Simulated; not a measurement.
## Structure relaxation of K3MoF6

These are results of DFT PBE, scalar-relativistic, plane waves, PAW, not measurements. Cutoff 420 eV, Γ-centred k mesh, Gaussian smearing, collinear spin, first started from parallel moments.

A relaxed cell is given with its space group left out.

```xyz
10
Lattice="0.0000 4.5680 4.5680 4.5680 0.0000 4.5680 4.5680 4.5680 0.0000" Properties=species:S:1:pos:R:3 pbc="T T T"
K     4.5680    4.5680    4.5680
K     6.8520    6.8520    6.8520
K     2.2840    2.2840    2.2840
Mo    0.0000    0.0000    0.0000
F     4.5680    7.0747    4.5680
F     4.5680    4.5680    2.0612
F     4.5680    4.5680    7.0747
F     2.0612    4.5680    4.5680
F     4.5680    2.0612    4.5680
F     7.0747    4.5680    4.5680
```

Energies over the elements count from the elements' standard structures at the same level (F₂ as a molecule), with no empirical corrections.

Q: What space group does it have?

A: Fm-3m (No. 225). Conventional cell: a = 9.136 Å. K on Wyckoff site b (1 atom of the primitive cell) is coordinated by 6 F at 2.51 Å; K on Wyckoff site c (2 atoms of the primitive cell) has 12 F at 3.24 Å; around Mo lie 6 F at 2.06 Å; F is coordinated by 1 Mo at 2.06 Å.

Q: What is its formation energy per atom?

A: -2.592 eV/atom.

Q: Is it a metal?

A: No, the gap on the 6×6×6 mesh is 1.46 eV.

Q: What net moment does it keep?

A: 0.30 μB per atom, with site moments up to 1.68 μB.

The final run used a 6×6×6 mesh on its 10-atom cell and 0.02 eV smearing.

Cost: 2 runs of about 3.3 core-minutes in all, on Arm Neoverse V2 (shared hosts).